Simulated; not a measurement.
Crystal: CuNi.

```
Cu Ni
1.0
     2.47156    0.00000    0.00000
    -1.23578    2.14044    0.00000
     0.00000    0.00000    4.09997
Cu Ni
1 1
Direct
  0.00000 0.00000 0.50000
  0.66667 0.33333 0.00000
```

The cell comes from a database or a generator and needn't be the stable form of this composition.

Base run:

```yaml
Program: an electronic-structure code
Functional: PBEsol
Potentials_or_basis: all-electron LAPW, scalar-relativistic
Cutoff: 319 eV (chosen from the basis error)
Basis_error_allowed: 0.001 eV/atom
k_mesh: 12 × 12 × 7
Occupations: fermi-dirac, width 0.05 eV
Spin: collinear spin, ferromagnetic start
Starting_moments: "[0.6, 1.0] μB"
```

Its results: pressure -1.3 GPa; net moment 0.00 μB per cell.

**Question.** The run is repeated on the same cell with these changes: functional from PBEsol to LDA. What comes out?

**Answer.** Pressure -8.5 GPa; net moment 0.00 μB per cell.

LDA binds more tightly than PBEsol, so the same cell stands under less pressure.

Caveats: the starting moments weren't kept.

Wall-clock times with 2 atoms in the input: PBEsol band structure, 2.1 min; LDA band structure, 2.1 min. They ran on 2 threads of Intel Xeon at 2.5 GHz (Skylake/Cascade Lake). The times give a sense of scale, and aren't a controlled comparison. The hosts were shared with other jobs. The program was a development build.
